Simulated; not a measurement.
Crystal: Sb.

```xyz
1
Lattice="0.0000 2.3712 2.3712 2.3712 0.0000 2.3712 2.3712 2.3712 0.0000" Properties=species:S:1:pos:R:3 pbc="T T T"
Sb    0.0000    0.0000    0.0000
```

This isn't the form of Sb at room conditions, which is rhombohedral.

Base run:

```yaml
Program: an electronic-structure code
Functional: PBEsol
Potentials_or_basis: all-electron LAPW, scalar-relativistic
Cutoff: 156 eV
Density_cutoff: 625 eV
Basis_error_allowed: 0.001 eV/atom
k_mesh: 8 × 8 × 8
Occupations: fermi-dirac, width 0.05 eV
Spin: no spin polarisation
```

Its results: pressure -0.6 GPa.

After a change of settings the same cell gave: pressure -1.3 GPa. Which change was it?
A. potentials or basis from all-electron LAPW, scalar-relativistic to all-electron LAPW, relativistic spinors; spin from no spin polarisation to spin-orbit coupling, no magnetisation
B. k mesh from 8 × 8 × 8 to 6 × 6 × 6; occupations from fermi-dirac, width 0.05 eV to fermi-dirac, width 0.03 eV
C. functional from PBEsol to r2SCAN; k mesh from 8 × 8 × 8 to 10 × 10 × 10
D. functional from PBEsol to LDA; k mesh from 8 × 8 × 8 to 10 × 10 × 10

B.

Caveats: some runs use coarse meshes; the k mesh is thin for a metal, which can move the energy by tens of meV per atom.

Not every run made on this cell is shown here.

Cost: 10 timed runs behind this took 0.6 to 39 s of wall time each (median 4.2 s), on 1 to 2 threads of various AMD EPYC and Arm Neoverse processors. For example: PBEsol single point (3 runs), 0.6 to 2.9 s each on 1 to 2 threads; PBEsol band structure with spin-orbit coupling, 39 s on one thread. Each time covers all that its run computed. The hosts were shared with other jobs. The program was a development build.
